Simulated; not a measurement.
Input and command of a calculation (plane waves; scalar-relativistic PAW potentials unless the input names others):

```yaml
crystal:
  lattice:
    - [2.5287245564, 1.4599598033, 4.5410352127]
    - [-2.5287245564, 1.4599598033, 4.5410352127]
    - [0.0, -2.9199196066, 4.5410352127]
  atoms:
    - { symbol: Ga, position: [0.3650443416, 0.3650443416, 0.3650443416] }
    - { symbol: Ga, position: [0.1533068338, 0.1533068338, 0.1533068338] }
    - { symbol: Ga, position: [0.6349556584, 0.6349556584, 0.6349556584] }
    - { symbol: Ga, position: [0.8466931662, 0.8466931662, 0.8466931662] }
    - { symbol: O, position: [0.5555700432, 0.9492233768, 0.2450546657] }
    - { symbol: O, position: [0.2450546657, 0.5555700432, 0.9492233768] }
    - { symbol: O, position: [0.9492233768, 0.2450546657, 0.5555700432] }
    - { symbol: O, position: [0.4444299568, 0.0507766232, 0.7549453343] }
    - { symbol: O, position: [0.7549453343, 0.4444299568, 0.0507766232] }
    - { symbol: O, position: [0.0507766232, 0.7549453343, 0.4444299568] }
basis:
  ecutwfc: 420
kpoints:
  mp_grid: { grid: [6, 6, 6] }
hamiltonian:
  xc: pbe
scf:
  occupations: { method: gaussian, width: 0.05 }
  max_iter: 80
output:
  forces: true
  eigenvalues: true
  stress: true
total_charge: -6
```

```bash
dft run input.yaml --threads 2 --pin off --max-ram 5120MiB --backend cpu --events-out ev --progress --plain --runs-dir out
```

Abridged log:
```
Basis set: ecut = 420 eV, 1929 PW (Γ), exchange–correlation on 80×80×80 points (8 copies of the dense FFT grid, shifted against one another)
Bands: 57, of which v1, the nominal top of the filled ones, is band 47 counted from 1 (46 counted from 0)
Symmetry: 6 space group operations
k-points: 40 of 216
SCF iter   1: F=—  HF=-18478.895672 eV  |F-HF|=—  |Δ(HF+E_count)|=         —  Δρ=3.79e-1  dr2=6.96e1  ethr=1.77e-3  ⟨swp⟩=5.9  Hψ=9277  notcnv=0  defer=16
SCF iter   2: F=—  HF=-18485.731236 eV  |F-HF|=—  |Δ(HF+E_count)|=    6.84e0  Δρ=2.80e-1  dr2=4.22e1  ethr=1.77e-3  ⟨swp⟩=4.2  Hψ=11276  notcnv=0  defer=174
SCF iter   3: F=—  HF=-18451.271340 eV  |F-HF|=—  |Δ(HF+E_count)|=    3.45e1  Δρ=2.01e-2  dr2=4.26e-1  ethr=1.77e-3  ⟨swp⟩=4.9  Hψ=8052  notcnv=0  defer=160
SCF iter   4: F=—  HF=-18451.532575 eV  |F-HF|=—  |Δ(HF+E_count)|=   2.61e-1  Δρ=1.86e-2  dr2=2.98e-1  ethr=4.53e-4  ⟨swp⟩=2.3  Hψ=4552  notcnv=0  defer=160
SCF iter   5: F=—  HF=-18451.594865 eV  |F-HF|=—  |Δ(HF+E_count)|=   6.23e-2  Δρ=8.48e-3  dr2=3.89e-2  ethr=3.17e-4  ⟨swp⟩=3.4  Hψ=4262  notcnv=0  defer=160
SCF iter   6: F=—  HF=-18451.589956 eV  |F-HF|=—  |Δ(HF+E_count)|=   4.91e-3  Δρ=3.03e-3  dr2=5.56e-3  ethr=4.14e-5  ⟨swp⟩=2.2  Hψ=4478  notcnv=0  defer=160
SCF iter   7: F=—  HF=-18451.589616 eV  |F-HF|=—  |Δ(HF+E_count)|=   3.40e-4  Δρ=9.11e-4  dr2=7.70e-4  ethr=5.91e-6  ⟨swp⟩=2.1  Hψ=3699  notcnv=0  defer=160
SCF iter   8: F=—  HF=-18451.589325 eV  |F-HF|=—  |Δ(HF+E_count)|=   2.91e-4  Δρ=2.74e-4  dr2=1.23e-4  ethr=8.19e-7  ⟨swp⟩=2.3  Hψ=3553  notcnv=0  defer=160
SCF iter   9: F=—  HF=-18451.589282 eV  |F-HF|=—  |Δ(HF+E_count)|=   4.27e-5  Δρ=1.82e-4  dr2=2.28e-5  ethr=1.31e-7  ⟨swp⟩=2.0  Hψ=3794  notcnv=0  defer=160
SCF iter  10: F=—  HF=-18451.589270 eV  |F-HF|=—  |Δ(HF+E_count)|=   1.21e-5  Δρ=5.75e-5  dr2=5.90e-6  ethr=2.43e-8  ⟨swp⟩=2.0  Hψ=3833  notcnv=0  defer=160
SCF iter  11: F=—  HF=-18451.589269 eV  |F-HF|=—  |Δ(HF+E_count)|=   1.31e-6  Δρ=2.07e-5  dr2=4.66e-7  ethr=6.28e-9  ⟨swp⟩=2.0  Hψ=3817  notcnv=0  defer=160
SCF iter  12: F=-18451.589269 eV  HF=-18451.589269 eV  |F-HF|=2.72e-8  |Δ(HF+E_count)|=   1.73e-7  Δρ=7.80e-6  dr2=7.50e-8  ethr=1.06e-10  ⟨swp⟩=13.2  Hψ=12655  notcnv=0
SCF 1 converged in 12 iterations: F = -18451.589269 eV  dr2 = 7.50e-8
SCF converged after 12 iterations
Free energy (F): -18451.589269 eV
Harris-Foulkes:  -18451.589269 eV  (|F-HF|=2.72e-8)
Internal energy: -18451.582417 eV  (E = F + TS)
E sigma→0 (E₀):  -18451.585843 eV
Entropy (-TS):   -0.006851 eV (-0.685 meV/atom)
Fermi energy:    15.543991 eV
--- Forces (eV/Å), atoms counted from 1 ---
  atom   1  Ga     0.00000000     0.00000000     0.23694048
  atom   2  Ga     0.00000000     0.00000000    -0.41020263
  atom   3  Ga     0.00000000     0.00000000    -0.23694048
  atom   4  Ga     0.00000000     0.00000000     0.41020263
  atom   5  O     -0.11510122     1.04426706    -0.20787533
  atom   6  O     -0.84681120    -0.62181411    -0.20787533
  atom   7  O      0.96191242    -0.42245295    -0.20787533
  atom   8  O      0.11510122    -1.04426706     0.20787533
  atom   9  O      0.84681120     0.62181411     0.20787533
  atom  10  O     -0.96191242     0.42245295     0.20787533
--- Stress (GPa, compression-positive) ---
       59.256002      -0.000001       0.000000
        0.000001      59.256002       0.000000
        0.000000       0.000000      49.387263
  P = ⅓ Tr σ = 55.9664 GPa (559.664 kbar)
```

Q: What should be changed?

A: The fault is a net charge on a solid that should be neutral, 6 electrons a cell too many, offset by a uniform background, so that energy and pressure hang on that convention (total_charge: not typed → -6, the first being the value of the sound run). Setting it back cures it. The run converged all the same, with a total energy on another zero, pressure 55.97 GPa (with the neutralising background of the charged cell), largest force 1.071 eV/Å, no gap on the mesh, so convergence alone doesn't show that an input is right. A reference run from the same start on usual settings converged with pressure 1.07 GPa, largest force 0.756 eV/Å, gap on the mesh 2.39 eV.

The run took 12 s on 2 threads of Intel(R) Xeon(R) Platinum 8259CL CPU @ 2.50GHz (Skylake/Cascade Lake) (shared host), peak memory 0.56 GiB.